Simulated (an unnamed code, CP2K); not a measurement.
Given: the input of a run of CP2K 2026.2 on NiHg. Atoms were shifted at random by some hundredths of an Å from the given cell, which wasn't relaxed again for these runs. 

The input nihg_scf.inp:

```
&GLOBAL
  PROJECT nihg_scf
  RUN_TYPE ENERGY_FORCE
  PRINT_LEVEL LOW
&END GLOBAL
&FORCE_EVAL
  METHOD QS
  STRESS_TENSOR ANALYTICAL
  &DFT
    BASIS_SET_FILE_NAME BASIS_MOLOPT_UZH
    POTENTIAL_FILE_NAME POTENTIAL_UZH
    UKS T
    MULTIPLICITY 3
    &MGRID
      CUTOFF 650
      REL_CUTOFF 60
      NGRIDS 4
    &END MGRID
    &QS
      METHOD GPW
      EPS_DEFAULT 1.0E-10
    &END QS
    &KPOINTS
      SCHEME MONKHORST-PACK 9 9 9
      GAMMA_CENTERED T
      SYMMETRY T
      SYMMETRY_BACKEND SPGLIB
    &END KPOINTS
    &SCF
      SCF_GUESS ATOMIC
      EPS_SCF 1.0E-6
      MAX_SCF 150
      ADDED_MOS 13 15
      CHOLESKY OFF
      EPS_EIGVAL 1.0E-7
      &DIAGONALIZATION ON
        ALGORITHM STANDARD
      &END DIAGONALIZATION
      &MIXING ON
        METHOD BROYDEN_MIXING
        ALPHA 0.2
        BETA 1.5
        NBUFFER 10
      &END MIXING
      &SMEAR ON
        METHOD FERMI_DIRAC
        ELECTRONIC_TEMPERATURE [K] 580.226
      &END SMEAR
    &END SCF
    &XC
      &XC_FUNCTIONAL PBE
      &END XC_FUNCTIONAL
    &END XC
    &PRINT
      &KPOINTS ON
      &END KPOINTS
      &MULLIKEN ON
      &END MULLIKEN
      &MO ON
        ENERGIES T
        OCCUPATION_NUMBERS T
        &EACH
          QS_SCF 0
        &END EACH
        ADD_LAST NUMERIC
      &END MO
      &LOWDIN ON
      &END LOWDIN
      &HIRSHFELD ON
        SHAPE_FUNCTION DENSITY
      &END HIRSHFELD
    &END PRINT
  &END DFT
  &SUBSYS
    &CELL
      A 2.9839906166 0.0000000000 0.0000000000
      B 0.0000000000 2.9839906166 0.0000000000
      C 0.0000000000 0.0000000000 3.1400000000
      PERIODIC XYZ
    &END CELL
    &COORD
      Hg  0.0163015407 -0.0052577915 0.0658552200
      Ni  1.5127489630 1.4616093319 1.5870439200
    &END COORD
    &KIND Hg
      BASIS_SET TZVP-MOLOPT-PBE-GTH-q12
      POTENTIAL GTH-PBE-q12
    &END KIND
    &KIND Ni
      BASIS_SET TZVP-MOLOPT-PBE-GTH-q18
      POTENTIAL GTH-PBE-q18
      MAGNETIZATION 1.0
    &END KIND
    &PRINT
      &ATOMIC_COORDINATES ON
      &END ATOMIC_COORDINATES
      &CELL ON
      &END CELL
    &END PRINT
  &END SUBSYS
  &PRINT
    &FORCES ON
    &END FORCES
    &STRESS_TENSOR ON
    &END STRESS_TENSOR
  &END PRINT
&END FORCE_EVAL
```

Potentials or basis: POTENTIAL_UZH Hg GTH-PBE-q12, Ni GTH-PBE-q18; TZVP-MOLOPT-PBE-GTH basis.

Command:

```bash
$ OMP_NUM_THREADS=1 cp2k.psmp -i nihg_scf.inp -o nihg_scf.out
```

**Question.** Set up the same calculation for the unnamed code. Potentials or basis there: all-electron LAPW, scalar-relativistic.

**Answer.** As run (cutoffs and basis follow the program's own potentials, and thresholds, step limits or extra output files can differ):

input.yaml

```yaml
crystal:
  lattice:
    - [2.9839906166, 0.0, 0.0]
    - [0.0, 2.9839906166, 0.0]
    - [0.0, 0.0, 3.14]
  atoms:
    - { symbol: Hg, position: [0.005463, -0.001762, 0.020973] }
    - { symbol: Ni, position: [0.506955, 0.489817, 0.505428], spin: 1.0 }
kpoints:
  mp_grid: { grid: [9, 9, 9] }
scf:
  occupations: { method: fermi_dirac, width: 0.05 }
hamiltonian:
  xc: pbe
  pseudopotentials: { kind: all_electron, lapw: { basis_error: 0.001 } }
magnetization:
  spin_polarized: true
output:
  forces: true
  stress: true
  eigenvalues: true
  populations: true
```

Potentials or basis: all-electron LAPW, scalar-relativistic.

Command:

```sh
$ dft run input.yaml --threads 2 --pin off --max-ram 6144MiB --backend cpu --events-out ev --progress --plain --runs-dir out
```

Both were run:

|  | CP2K | unnamed code |
| --- | --- | --- |
| Pressure | 21.0 GPa | 18.6 GPa |
| Largest force | 0.542 eV/Å | 0.460 eV/Å |
| Net moment | 0.00 μB per cell | 0.00 μB per cell |
| Absolute moment | 0.00 μB per cell | 0.00 μB per cell |

Where the unnamed code's input types no cutoff or centring, it takes its own default and a Γ-centred mesh.

The magnetic state is the one that the start led to; the real crystal's order can differ.

The cell lies far from this level's equilibrium.

Pressure is positive in compression.

Wall time of the runs with 2 atoms in the input: PBE single point in the unnamed code, 9.5 min on 2 threads of Intel Xeon at 2.5 GHz (Skylake/Cascade Lake). The hosts were shared with other jobs. The unnamed code was a development build.
